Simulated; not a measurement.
Input and command of a plane-wave DFT calculation:

```yaml
crystal:
  lattice:
    - [-2.4632442586, 2.4632442586, 2.4838274186]
    - [2.4632442586, -2.4632442586, 2.4838274186]
    - [2.4632442586, 2.4632442586, -2.4838274186]
  atoms:
    - { symbol: Fe, position: [0.4999281413, 0.4999281413, 0.5000178297], spin: 2.08 }
    - { symbol: Fe, position: [0.5000718587, 1.0000896885, 0.0], spin: 2.08 }
    - { symbol: Fe, position: [-8.96885e-05, -8.96885e-05, 0.4999821703], spin: 2.08 }
    - { symbol: Fe, position: [1.0000896885, 0.5000718587, 0.0], spin: 2.08 }
    - { symbol: B, position: [0.0, 0.0, 0.0], spin: -0.14 }
    - { symbol: B, position: [0.5, 0.5, 0.0], spin: -0.14 }
basis:
  ecutwfc: 420
kpoints:
  mp_grid: { grid: [10, 10, 10] }
hamiltonian:
  xc: pbe
scf:
  occupations: { method: gaussian, width: 0.1 }
output:
  forces: true
  stress: true
  eigenvalues: true
  populations: true
  write_density: true
  write_potential: true
  elf: true
  volumetric_format: npy
magnetization:
  spin_polarized: true
relax:
  adjacent_minimum: "off"
  f_tol: 0.005
  max_steps: 80
  cell: { stress_tol: 0.05 }
```

```bash
dft run input.yaml --threads 1 --pin off --max-ram 2560MiB --backend cpu --events-out ev --progress --plain --runs-dir out
```

Processor: Intel(R) Xeon(R) Processor @ 2.50GHz (Skylake/Cascade Lake), 1 thread, on a host shared with other jobs.

Problem. How long does it run, and how much memory does it take?

Solution. About 9.1 min on 1 thread of Intel(R) Xeon(R) Processor @ 2.50GHz (Skylake/Cascade Lake) (shared host), peak memory 0.71 GiB. It solves 48 bands at 102 k points (the mesh reduced by the symmetry that the task leaves, which can be less than the crystal's) with about 1197 plane waves (on the last cell), in 32 SCF iterations over 4 ionic steps.
